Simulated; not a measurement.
# Cs3Bi2Cl9: gradients before and after relaxing the atoms

Start: a computed structure from the Materials Project (it need not be an observed phase), atoms as given.

```cif
data_Cs3Bi2Cl9
_symmetry_space_group_name_H-M 'P321'
_symmetry_Int_Tables_number 150
_cell_length_a 7.6889
_cell_length_b 7.6889
_cell_length_c 9.4997
_cell_angle_alpha 90.000
_cell_angle_beta 90.000
_cell_angle_gamma 120.000
loop_
_atom_site_label
_atom_site_type_symbol
_atom_site_symmetry_multiplicity
_atom_site_Wyckoff_symbol
_atom_site_fract_x
_atom_site_fract_y
_atom_site_fract_z
Cs1 Cs 1 a 0.0000 0.0000 0.0000
Cs2 Cs 2 d 0.6667 0.3333 0.6595
Bi Bi 2 d 0.6667 0.3333 0.1866
Cl6 Cl 3 e 0.4824 0.0000 0.0000
Cl9 Cl 6 g 0.1623 0.8215 0.6651
```

One atom of each set is listed.

All values are calculated (DFT, PBE, plane waves and PAW, scalar-relativistic, 420 eV cutoff, Γ-centred 4×4×3 k-points, Fermi–Dirac smearing 0.02 eV), not measured.

The largest force at the start is 0.12 eV/Å. Relaxing the ions at fixed cell moves them by 0.018 Å at most (atom 11, Cl) and 0.013 Å rms. End positions:

Cs1 (0.0000, 0.0000, 0.0000)
Cs2 (0.6667, 0.3333, 0.6588)
Bi (0.6667, 0.3333, 0.1875)
Cl6 (0.4827, 0.0000, 0.0000)
Cl9 (0.1611, 0.8228, 0.6644)

```tsv
site	moved (Å)	first shell before	first shell after	V_zz before (10²¹ V/m²)	η before
Cs1	0.000	12 Cl at 3.71–3.98 Å	12 Cl at 3.71–3.98 Å	-0.41	0.00
Cs2	0.007	12 Cl at 3.77–3.93 Å	12 Cl at 3.77–3.93 Å	0.75	0.00
Bi	0.009	6 Cl at 2.59–2.84 Å	6 Cl at 2.60–2.85 Å	-4.85	0.00
Cl6	0.003	2 Bi at 2.84 Å, angle 175°	2 Bi at 2.85 Å, angle 175°	10.68	0.04
Cl9	0.018	1 Bi at 2.59 Å	1 Bi at 2.60 Å	12.07	0.02
```

(1) What are V_zz and η after the relaxation?

## Answers

(1) 

| site | V_zz after | η after | change of V_zz |
| --- | --- | --- | --- |
| Cs1 | -0.52 | 0.00 | -0.11 |
| Cs2 | 0.84 | 0.00 | +0.09 |
| Bi | -4.13 | 0.00 | +0.72 |
| Cl6 | 10.90 | 0.04 | +0.22 |
| Cl9 | 12.19 | 0.02 | +0.12 |

The largest change of V_zz is on Bi, from -4.85 to -4.13. In per cent, |V_zz| changes by +13 on Cs, -15 on Bi, +1 to +2 on Cl (all sites that start above 0.5).

Spin–orbit coupling is left out, which by the program's warning shifts gradients at and beside heavy atoms such as Bi by some per cent, and by up to a factor of two.

Of two timed runs behind this (inputs of 14 atoms), the shorter took 40 s of wall time and the longer 85 s, on one thread of Intel Xeon Platinum 8259CL (Skylake/Cascade Lake). Launch command: `dft run input.yaml --threads 1 --pin off --max-ram 2560MiB --backend cpu --events-out ev --progress --plain --runs-dir out`. The hosts were shared, and the program was a development build.
